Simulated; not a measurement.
**Choice of functional: Os**

```
Os
1.0
     2.73410    0.00000    0.00000
    -1.36705    2.36780    0.00000
     0.00000    0.00000    4.31970
Os
2
Direct
  0.33333 0.66667 0.25000
  0.66667 0.33333 0.75000
```

Atom numbers follow the list: Os1, Os2.

Conventional cell: a = 2.734 Å, b = 2.734 Å, c = 4.320 Å, α = 90.00°, β = 90.00°, γ = 120.00°. Os (atom 1) has 12 Os at 2.68 to 2.73 Å as nearest neighbours.

The cell comes from COD entry 9017843, which wasn't checked; take it as a given geometry.

Spin–orbit coupling is left out, though it moves levels of the heavy atoms by tenths of an eV or more.

One fixed cell is solved with several functionals by LAPW (all electrons), scalar-relativistically. A positive pressure means that the functional wants a larger cell.

Settings: a Γ-centred 15×15×9 k mesh, Fermi–Dirac smearing of 0.05 eV, basis error target 0.5 meV/atom, no spin polarisation.

**Question.** Order the settings by the pressure that they give at this fixed cell, lowest first.
A. PBEsol
B. r²SCAN
C. LDA
D. PBE

**Answer.** C (-8.80 GPa), A (-2.83 GPa), B (0.93 GPa), D (8.64 GPa).

```
setting  P (GPa)  lowest level at Γ above −25 eV, from the valence-band top or, without a gap, the Fermi level (eV)
    PBE     8.64                                                                                             -10.94
    LDA    -8.80                                                                                             -10.92
 PBEsol    -2.83                                                                                             -10.97
 r²SCAN     0.93                                                                                             -11.43
```

Run times: 4 timed runs behind this (inputs of 2 atoms) took 56 to 72 s of wall time each, on one thread (processor not recorded). The program was a development build.
